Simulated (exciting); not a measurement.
Wanted: the native input for an exciting sodium run.

- Task: single point
- Functional: PBEsol
- Potentials or basis: all-electron LAPW+lo, shipped species files, valence relativity iora*
- rgkmax: 9
- k mesh: 8 × 8 × 8
- Occupations: fermi-dirac, width 0.05 eV
- Spin: no spin polarisation
- gmaxvr (cutoff of density and potential): 14 1/bohr
- lmaxapw (and lmaxmat): 10
- lmaxvr: 8
- nempty: 14
- Valence relativity: iora*
- epsengy: 1e-05 Ha
- epspot: 1e-05 Ha
- maxscl: 60
- Muffin-tin radii: In 2.3, Rh 2.3 bohr

Crystal: InRh.

```
In Rh
1.0
     3.19600    0.00000    0.00000
     0.00000    3.19600    0.00000
     0.00000    0.00000    3.19600
In Rh
1 1
Direct
  0.50000 0.50000 0.50000
  0.00000 0.00000 0.00000
```

The input as run:

input.xml

```xml
<input>
  <title>InRh</title>
  <structure speciespath="./" tshift="false">
    <crystal scale="1">
      <basevect>6.039564694304 0.000000000000 0.000000000000</basevect>
      <basevect>0.000000000000 6.039564694304 0.000000000000</basevect>
      <basevect>0.000000000000 0.000000000000 6.039564694304</basevect>
    </crystal>
    <species speciesfile="In.xml" rmt="2.3">
      <atom coord="0.500000000000 0.500000000000 0.500000000000"/>
    </species>
    <species speciesfile="Rh.xml" rmt="2.3">
      <atom coord="0.000000000000 0.000000000000 0.000000000000"/>
    </species>
  </structure>
  <groundstate do="fromscratch" ngridk="8 8 8" rgkmax="9" gmaxvr="14" lmaxapw="10" lmaxmat="10" lmaxvr="8" xctype="GGA_PBE_SOL" stype="Fermi Dirac" swidth="0.00183747" nempty="14" ValenceRelativity="iora*" epsengy="1e-05" epspot="1e-05" maxscl="60" tforce="true" outputlevel="normal"/>
  <properties>
    <chargedensityplot>
      <plot3d>
        <box grid="16 16 16">
          <origin coord="0 0 0"/>
          <point coord="1 0 0"/>
          <point coord="0 1 0"/>
          <point coord="0 0 1"/>
        </box>
      </plot3d>
    </chargedensityplot>
    <elfplot>
      <plot3d>
        <box grid="16 16 16">
          <origin coord="0 0 0"/>
          <point coord="1 0 0"/>
          <point coord="0 1 0"/>
          <point coord="0 0 1"/>
        </box>
      </plot3d>
    </elfplot>
    <exccplot>
      <plot3d>
        <box grid="16 16 16">
          <origin coord="0 0 0"/>
          <point coord="1 0 0"/>
          <point coord="0 1 0"/>
          <point coord="0 0 1"/>
        </box>
      </plot3d>
    </exccplot>
  </properties>
</input>
```

Potentials or basis: all-electron LAPW+lo, shipped species files, valence relativity iora*.

The run is started by

```bash
$ OMP_NUM_THREADS=1 exciting_smp
```

It gave:

```json
{"Band gap on the k mesh": "none (metal or under the smearing width)", "All electrons inside the program's atomic spheres": "In 46.74; Rh 43.24 (radii In 2.3, Rh 2.3 bohr)"}
```

Caveat: the log's total energy holds no entropy term; the free energy is that total less TS from the occupations.

It took 100 s on 1 thread of Arm Neoverse V1, on a shared host, peak memory 0.12 GiB.
